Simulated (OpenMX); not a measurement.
**AlRh in OpenMX: convergence with criterion**

AlRh:

```
CELL_PARAMETERS angstrom
2.97732 0.00000 0.00000
0.00000 2.97732 0.00000
0.00000 0.00000 2.97732
ATOMIC_POSITIONS crystal
Rh 0.49768 0.49563 0.50064
Al 0.99869 0.00321 0.99111
```

The cell comes from a database or a generator and needn't be the stable form of this composition.

The cell isn't the ideal one: atoms moved at random, drawn with an rms of 0.02 Å.

| Item | Value |
| --- | --- |
| Program | OpenMX 3.8.5 |
| Task | convergence study |
| Functional | PBE |
| Potentials or basis | OpenMX 2013 PBE set, Rh7.0-s3p2d1, Al7.0-s2p1d1, grid cutoff 400 Ry |
| k mesh | 7 × 7 × 7 |
| Occupations | fermi-dirac, width 0.05 eV |
| Spin | no spin polarisation |

These are the settings of the first run; the series varies criterion, with any setting tied to it.

Hardware: 1 thread of Intel(R) Xeon(R) Platinum 8488C (Sapphire Rapids), on a shared host.

```tsv
criterion	energy less the tightest run, at zero smearing (meV/atom)	SCF cycles	CPU time (s)	peak memory (GiB)
1.0e-3	-0.08	10	130	0.61
1.0e-4	0.01	13	130	0.62
1.0e-5	0.00	14	130	0.62
1.0e-6	0.00	15	140	0.61
1.0e-7	0.00	16	140	0.62
1.0e-8	0.00	17	140	0.62
1.0e-9	0.00	17	140	0.62
1.0e-10	0.00	18	140	0.61
```

Against the tightest run, the energy stays within 1 meV/atom from 1.0e-3 on. The tightest run that finished is the yardstick and may itself not be fully converged.
